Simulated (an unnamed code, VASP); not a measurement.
## GaAs: VASP beside the unnamed code

```xyz
4
Lattice="4.0461 0.0000 0.0000 -2.0231 3.5041 0.0000 0.0000 0.0000 6.6728" Properties=species:S:1:pos:R:3 pbc="T T T"
As    2.0231    1.1680    5.8321
As    0.0000    2.3360    2.4957
Ga    2.0231    1.1680    3.3363
Ga    0.0000    2.3360    6.6727
```

Change from the starting cell: volume scaled by 1.04.

Alike in both runs: task single point; functional PBEsol; k mesh 8 × 8 × 4; occupations fermi-dirac, width 0.05 eV; no spin polarisation.

|  | VASP | unnamed code |
| --- | --- | --- |
| version | VASP 6.6.1 | unnamed code |
| potentials or method | VASP PAW PBE potentials, release 64 (As, Ga_d) | unnamed-code PAW |
| plane-wave cutoff (eV) | 520 | 420 |
| valence electrons in the cell | 36 | 56 |

VASP gave:

| Quantity | Value |
| --- | --- |
| gap on the k mesh at the Fermi level (eV) | 0.13 |
| least direct gap on the mesh (eV) | 0.13 |
| pressure (GPa) | -2.6 |
| largest component of the traceless stress (GPa) | 0.08 |

Q: Which values does the unnamed code return?

A: gap on the k mesh at the Fermi level (eV): 0.12; least direct gap on the mesh (eV): 0.12; pressure (GPa): -2.7; largest component of the traceless stress (GPa): 0.08.

The two sets of potentials don't hold the same shells in valence.

Caveats: the PAW data sets were made with another functional, which shifts forces and pressure a little (VASP); the PAW data sets come from PBE, with cores solved anew for the run's functional, which leaves a small shift of forces and pressure (unnamed code).

How long it took:

- unnamed code: 10 s of wall time on 1 thread of an Intel Xeon at 2.3 GHz, started by `dft run input.yaml --threads 1 --pin off --max-ram 3584MiB --backend cpu --events-out ev --progress --plain --runs-dir out`.

Each run was timed once on a shared host, so it is rough. A time includes anything else that the run computed. The unnamed code was a development build. These times show the scale of the cost.
